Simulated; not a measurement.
## Electric field gradients in Cu2SO4

The cell is a computed structure from the Materials Project (it need not be an observed phase).

```
Cu S O
1.0
     0.00000    5.43548    7.50679
     2.30300    0.00000    7.50679
     2.30300    5.43548    0.00000
Cu S O
4 2 8
Direct
  0.44829 0.44829 0.05171
  0.05171 0.05171 0.44829
  0.80171 0.80171 0.19829
  0.19829 0.19829 0.80171
  0.75000 0.75000 0.75000
  0.50000 0.50000 0.50000
  0.70257 0.91562 0.95398
  0.42783 0.95398 0.91562
  0.95398 0.42783 0.70257
  0.91562 0.70257 0.42783
  0.54743 0.33438 0.29602
  0.82217 0.29602 0.33438
  0.33438 0.54743 0.82217
  0.29602 0.82217 0.54743
```

Atoms are numbered from 1 in the order listed; like atoms form one site, named after its first atom.

Level of theory: DFT, PBE, plane waves and PAW (field gradients read without the response of the frozen cores, which leaves them typically 4 to 6 % off), scalar-relativistic, 420 eV cutoff, Γ-centred 6×6×6 k-points, Fermi–Dirac smearing 0.02 eV.

Conventions: |V_zz| ≥ |V_yy| ≥ |V_xx|, η = (V_xx − V_yy)/V_zz, C_Q = eQV_zz/h.

Cu-65: I = 3/2, Q = -204.0 mb; ³³S: I = 3/2, Q = -69.40 mb; O-17: I = 5/2, Q = -25.58 mb. Quadrupole moments are those of Pyykkö's year-2017 table.

(1) What field gradients does the calculation give at each kind of site?

## Answers

(1) 

```
site  atoms (order as listed)                                                     first shell  V_zz (10²¹ V/m²)     η  C_Q (MHz)
  Cu               1, 2, 3, 4                   2 O at 1.89 Å, angle 173°; also 2 O at 2.68 Å             -3.04  0.52       15.0
   S                     5, 6                                                   4 O at 1.50 Å             -1.26  0.48       2.12
   O   7, 8, 9, 10, 11, 12, …  1 S at 1.50 Å, 1 Cu at 1.89 Å, angle 128°; also 1 Cu at 2.68 Å             14.72  0.33      -9.10
```

At Cu V_zz points along the line of its two bonds (within 5°). At O V_zz points along the shorter of its two bonds, to S (within 7°).

Semilocal functionals underestimate gradients at Cu(I) with two or three neighbours, in Cu₂O by a fifth to nearly a half.

The run behind this (14 atoms in its input) took 41 s of wall time on one thread of Intel Xeon Platinum 8488C (Sapphire Rapids), with a peak memory of 0.81 GiB. The command was `dft run input.yaml --threads 1 --pin off --max-ram 3072MiB --backend cpu --events-out ev --progress --plain --runs-dir out`. The host was shared, and the program was a development build.
